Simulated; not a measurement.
The system is LaS.

```
La S
1.0
     0.00000    2.92700    2.92700
     2.92700    0.00000    2.92700
     2.92700    2.92700    0.00000
La S
1 1
Cartesian
  0.0000 0.0000 0.0000
  2.9270 2.9270 2.9270
```

| Item | Value |
| --- | --- |
| Program | unnamed code |
| Task | single point |
| Functional | PBE |
| Potentials or basis | built-in PAW |
| Cutoff | 420 eV (not typed: the program's choice for these potentials) |
| k mesh | 8 × 8 × 8 |
| Occupations | fermi-dirac, width 0.05 eV |
| Spin | no spin polarisation |

On this cell: pressure 1.3 GPa; largest force zero by symmetry; band gap on the k mesh none (metal or under the smearing width).

The same run follows on a disturbed copy (atoms moved at random, drawn with an rms of 0.05 Å):

```
La S
1.0
     0.00000    2.92700    2.92700
     2.92700    0.00000    2.92700
     2.92700    2.92700    0.00000
La S
1 1
Direct
  0.99622 0.01299 0.99032
  0.51666 0.49436 0.49167
```

**Question.** What does the disturbed cell give?

**Answer.** The energy (extrapolated to zero smearing) moves by +10.7 meV/atom; pressure 1.5 GPa; largest force 0.525 eV/Å; band gap on the k mesh none (metal or under the smearing width).

Forces in eV/Å, atoms in the order of the input:
```
La  -0.325  0.411  0.034
S    0.325 -0.411 -0.034
```

Stress tensor (GPa, compression positive):
```
 1.49  0.09  0.01
 0.09  1.61 -0.01
 0.01 -0.01  1.28
```

Of two timed runs behind this (PBE single point; inputs of 2 atoms), the shorter took 1.5 s of wall time and the longer 15 s, on one thread of Intel Xeon at 2.3 GHz. Launch command: `dft run input.yaml --threads 1 --pin off --max-ram 3584MiB --backend cpu --events-out ev --progress --plain --runs-dir out`. The hosts were shared, so the times are rough. The program was a development build.
